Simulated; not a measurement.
# ErAl2Ge2 (P-3m1): further runs, part 2 of 2

Earlier steps stand in the parts before.

### Step 3. Single point, PBEsol, collinear spin, ferromagnetic start

input.yaml reads:

```yaml
crystal:
  lattice:
    - [4.2222385088, 0.0, 0.0]
    - [-2.1111192544, 3.6565658095, 0.0]
    - [0.0, 0.0, 6.56608415]
  atoms:
    - { symbol: Er, position: [0.0, 0.0, 0.0], spin: 4.5 }
    - { symbol: Ge, position: [0.3333333333, 0.6666666667, 0.25666414] }
    - { symbol: Ge, position: [0.6666666667, 0.3333333333, 0.74333586] }
    - { symbol: Al, position: [0.3333333333, 0.6666666667, 0.64592182] }
    - { symbol: Al, position: [0.6666666667, 0.3333333333, 0.35407818] }
hamiltonian:
  xc: pbesol
  pseudopotentials: { kind: paw }
magnetization:
  spin_polarized: true
kpoints:
  mp_grid: { grid: [7, 7, 4] }
scf:
  occupations: { method: fermi_dirac, width: 0.05 }
output:
  forces: true
  stress: true
  eigenvalues: true
```

Potentials or basis: built-in PAW.

Launch:

```
> dft run input.yaml --threads 2 --pin off --max-ram 5632MiB --backend cpu --events-out ev --progress --plain --runs-dir out
```

The program printed:

```text
Warning: where an SCF of this run starts from atoms to list the orders of its open shells, Er (site 0, from 0) starts with 2.52 μB on its 4f shell and 0.52 μB on its 5d shell, in the place of the 4.50 μB that the deck gives it: its open shells can hold no more by Hund's first rule. To start from spheres of the given moment, type scf.initial_density.shell_occupations: []
Warning: RAYON_NUM_THREADS=2 ignored (pool sized by the plan → 2); use --threads N
Engine: dft, aarch64-unknown-linux-gnu
Pseudopotentials: kind: paw
Pseudopotential: Er, paw, valence charge 22, recommended cutoff 420 eV (normal), Er.paw
Pseudopotential: Ge, paw, valence charge 14, recommended cutoff 420 eV (normal), Ge.paw
Pseudopotential: Al, paw, valence charge 3, recommended cutoff 420 eV (normal), Al.paw
Functional definition: PBEsol
  exchange = pbesol_x
  correlation = pbesol_c
Crystal: 5 atoms, lattice volume = 101.373 Å³
Basis set: ecut = 420 eV, 1971 PW (Γ), exchange–correlation on 60×60×90 points (8 copies of the dense FFT grid, shifted against one another)
Bands: 37, of which v1, the nominal top of the filled ones, is band 28 counted from 1 (27 counted from 0)
Symmetry: 12 space group operations
Space group: P-3m1 (ITA 164), of the structure as read, at distance tolerance 4.7e-5 Å
Magnetic group: BNS 164.85 (UNI 1315), of the structure as read, at distance tolerance 4.7e-5 Å
k-points: 28 of 196
Non-local potential: Er, projectors of the file, l = 0: 3, l = 1: 2, l = 2: 2, l = 3: 3
Non-local potential: Ge, projectors of the file, l = 0: 2, l = 1: 2, l = 2: 3, l = 3: 1
Non-local potential: Al, projectors of the file, l = 0: 2, l = 1: 2, l = 2: 1
PAW form: soft (Blöchl's): semilocal exchange-correlation on the pseudo side does not see the compensation charge
PAW frozen core: Er, regenerated for the run's functional, and the local potential with it (the file was generated under x = pbe(κ = 0.804, μ = 0.2195149727645171), c = pbe(β = 0.06672455060314922))
PAW frozen core: Ge, regenerated for the run's functional, and the local potential with it (the file was generated under x = pbe(κ = 0.804, μ = 0.2195149727645171), c = pbe(β = 0.06672455060314922))
PAW frozen core: Al, regenerated for the run's functional, and the local potential with it (the file was generated under x = pbe(κ = 0.804, μ = 0.2195149727645171), c = pbe(β = 0.06672455060314922))
PAW one-centre angular grid: Er, 590 points (default); XC on 64 Gauss nodes
PAW one-centre angular grid: Ge, 590 points (default); XC on 64 Gauss nodes
[... 97 lines left out ...]
Free energy (F): -21531.785277 eV
Harris-Foulkes:  -21531.785277 eV  (|F-HF|=9.86e-9)
Internal energy: -21531.716858 eV  (E = F + TS)
E sigma→0 (E₀):  -21531.751068 eV
Entropy (-TS):   -0.068419 eV (-13.684 meV/atom)
Fermi energy:    10.374779 eV
--- Per-component energies (eV) ---
  E_band       = -237.443465
  E_kinetic    = 650.290102
  E_local      = -10410.211938  (includes V_loc(G=0)·N_el)
  E_nonlocal   = 1539.702275
  E_hartree    = 4586.706800
  E_xc         = -424.622427
  E_vxc        = -418.118216  (∫ρ·V_xc dr)
  E_paw        = -11886.001793  (= ΣΔE_a)
  E_vpaw       = -772.511671  (= ΣTr[D̂ρ^β])
  E_aug_tail   = 0.000572  (compensation charges beyond the density's cutoff)
  E_ewald      = -5590.423307
  E_core_change = 2.842859  (= ΣΔE_core)
  E_smearing   = -0.068419  (= −TS)
  E_closure    = 0.000000  (closes the sum)
  Σ components = -21531.785277   (vs F -21531.785277, Δ=0.00e0)
--- Forces (eV/Å), atoms counted from 1 ---
  atom   1  Er     0.00000000    -0.00000000     0.00000000
  atom   2  Ge    -0.01198688    -0.00692063    -0.25981824
  atom   3  Ge     0.01198688     0.00692063     0.25981824
  atom   4  Al     0.00973011     0.00561768    -0.03700558
  atom   5  Al    -0.00973011    -0.00561768     0.03700558
  max |Σ_I F_I| component: 6.94e-18 eV/Å
--- Stress (GPa, compression-positive) ---
       -0.020390      -0.001323      -0.085226
       -0.001323      -0.018863      -0.049205
       -0.085224      -0.049204       1.899031
  P = ⅓ Tr σ = 0.6199 GPa (6.199 kbar)
--- Band table (eV; the first three rows and the last of 120) ---
  k-point 0 ↑: bands = ["-39.0083", "-13.8809", "-13.8798", "-13.8519", "-13.8515", "-13.8376", "-13.8305", "-13.8193", "-13.8191", "-13.8181", "-13.8180", "-13.1909", "-13.0707", "-13.0559", "-1.1617", "1.2027", "4.6108", "7.6106", "7.6579", "7.6612", "8.1342", "8.1353", "8.3012", "8.3969", "8.4001", "8.4302", "9.8010", "10.3721", "10.3790", "11.4505", "11.7459", "11.7577", "11.7577", "12.3734", "12.7140", "12.7150", "12.8411"]
  k-point 1 ↑: bands = ["-39.0083", "-13.8824", "-13.8813", "-13.8506", "-13.8503", "-13.8372", "-13.8307", "-13.8190", "-13.8188", "-13.8181", "-13.8179", "-13.1915", "-13.0707", "-13.0560", "-0.9837", "0.7164", "5.4280", "7.6032", "7.6390", "7.6564", "8.2173", "8.2978", "8.3996", "8.4106", "8.4176", "8.4613", "9.3352", "9.7719", "9.7784", "10.2034", "11.5413", "11.5425", "11.7327", "13.1254", "13.1257", "13.8097", "13.9092"]
  k-point 2 ↑: bands = ["-39.0083", "-13.8838", "-13.8827", "-13.8495", "-13.8492", "-13.8368", "-13.8308", "-13.8184", "-13.8183", "-13.8182", "-13.8181", "-13.1921", "-13.0708", "-13.0561", "-0.6937", "0.1882", "6.7659", "7.5548", "7.6240", "7.6256", "7.8231", "8.2808", "8.3668", "8.4200", "8.4213", "8.8590", "8.8609", "9.0379", "9.0551", "10.1762", "11.3282", "11.3295", "11.5528", "14.1352", "14.1356", "14.3020", "14.7745"]
  k-point 59 ↓: bands = ["-37.9521", "-13.8667", "-13.8585", "-13.8508", "-13.8496", "-13.8293", "-13.8291", "-13.8227", "-13.8216", "-13.8184", "-13.8179", "-12.4666", "-12.4170", "-12.3759", "0.7366", "1.5011", "4.2417", "4.3706", "6.5849", "7.5592", "8.1463", "9.0642", "9.6861", "9.6918", "9.7447", "9.8507", "10.3935", "10.4188", "10.4578", "10.9278", "11.7422", "11.9967", "13.2184", "13.8415", "14.3481", "14.7648", "16.4553"]
```

It took 4.6 min on 2 threads of Arm Neoverse V1, shared host; peak memory 1.8 GiB.

Results:

```yaml
Free_energy: -21531.7853 eV
Pressure: 0.6 GPa
Band_gap_on_the_k_mesh: none (metal or under the smearing width)
Net_moment: 2.42 μB per cell
Absolute_moment: 2.51 μB per cell
Site_moments: Er +2.45; Ge -0.00; Al -0.00 μB
```

Stress tensor (GPa, compression positive):
```
-0.02  0.00 -0.09
 0.00 -0.02 -0.05
-0.09 -0.05  1.90
```

Levels at points of the mesh, in eV from the Fermi level:
Spin up:
| k point | band 25 | band 26 | band 27 | band 28 | band 29 | band 30 | band 31 | band 32 | band 33 | band 34 |
| --- | --- | --- | --- | --- | --- | --- | --- | --- | --- | --- |
| (0.00, 0.00, 0.00) | -1.97 | -1.94 | -0.57 | 0.00 | 0.00 | 1.08 | 1.37 | 1.38 | 1.38 | 2.00 |
| (0.00, 0.00, -0.50) | -1.95 | -1.52 | -1.51 | -1.34 | -1.32 | -0.20 | 0.95 | 0.95 | 1.18 | 3.76 |
Spin down:
```csv
k point,band 23,band 24,band 25,band 26,band 27,band 28,band 29,band 30
"(0.00, 0.00, 0.00)",-0.68,-0.61,-0.31,-0.28,0.01,0.44,0.52,1.35
"(0.00, 0.00, -0.50)",-0.69,-0.68,-0.65,-0.56,-0.19,0.04,0.13,0.17
```

Caveat: the magnetic or orbital state may not be the lowest; spin-orbit coupling is left out, which moves the levels of the heavy elements; without U or exact exchange the f levels are misplaced, which can close gaps and shift moments and volumes; the PAW data sets come from PBE, with cores solved anew for the run's functional, which leaves a small shift of forces and pressure.
